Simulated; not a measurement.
## A crystal of composition PH3O4 at more than one level of theory

Plane-wave PAW calculations, scalar-relativistic unless spin-orbit coupling is named; Γ-centred meshes, relaxations with the symmetry kept. Pressure is positive in compression. No spin polarisation at the first level.

Cutoff 420 eV; k points 4×4×2 on the computed 32-atom cell (Γ-centred); Gaussian smearing, width 0.02 eV; no spin polarisation.

Structure relaxed with PBE+D3(BJ):

```
CELL_PARAMETERS angstrom
5.82271 0.00000 -0.02580
0.00000 4.78188 0.00000
-1.12759 0.00000 11.60113
ATOMIC_POSITIONS crystal
H 0.48486 0.63664 0.17785
H 0.51514 0.13664 0.32215
H 0.51514 0.36336 0.82215
H 0.48486 0.86336 0.67785
H 0.86786 0.49488 0.17116
H 0.13214 0.99488 0.32884
H 0.13214 0.50512 0.82884
H 0.86786 0.00512 0.67116
H 0.27854 0.92826 0.05509
H 0.72146 0.42826 0.44491
H 0.72146 0.07174 0.94491
H 0.27854 0.57174 0.55509
P 0.20949 0.31497 0.14254
P 0.79051 0.81497 0.35746
P 0.79051 0.68503 0.85746
P 0.20949 0.18503 0.64254
O 0.28133 0.18525 0.25976
O 0.71867 0.68525 0.24024
O 0.71867 0.81475 0.74024
O 0.28133 0.31475 0.75976
O 0.32718 0.60785 0.12972
O 0.67282 0.10785 0.37028
O 0.67282 0.39215 0.87028
O 0.32718 0.89215 0.62972
O 0.94389 0.35846 0.11896
O 0.05611 0.85846 0.38104
O 0.05611 0.64154 0.88104
O 0.94389 0.14154 0.61896
O 0.27847 0.13241 0.03942
O 0.72153 0.63241 0.46058
O 0.72153 0.86759 0.96058
O 0.27847 0.36759 0.53942
```

Question: What changes with PBE (relaxed anew)?

Answer:
| level | cell | cutoff (eV) | k mesh | primitive cell | V (Å³/atom) | P (GPa; residual where relaxed) | gap on mesh (eV) |
| --- | --- | --- | --- | --- | --- | --- | --- |
| PBE+D3(BJ) | relaxed | 420 | 4×4×2 | a = 5.82 Å, b = 4.78 Å, c = 11.66 Å, α = 90.00°, β = 95.81°, γ = 90.00° | 10.1 | 0.00 | 6.01 |
| PBE | relaxed | 420 | 4×4×2 | a = 6.01 Å, b = 4.84 Å, c = 12.69 Å, α = 90.00°, β = 96.66°, γ = 90.00° | 11.4 | 0.01 | 5.91 |

The volumes differ by 13 %: in a crystal of weakly bound units the cell follows the treatment of dispersion, and a level without it swells.

Cost: 2 runs of about 32 core-minutes in all, on Intel Xeon Platinum 8375C (Ice Lake) (shared hosts).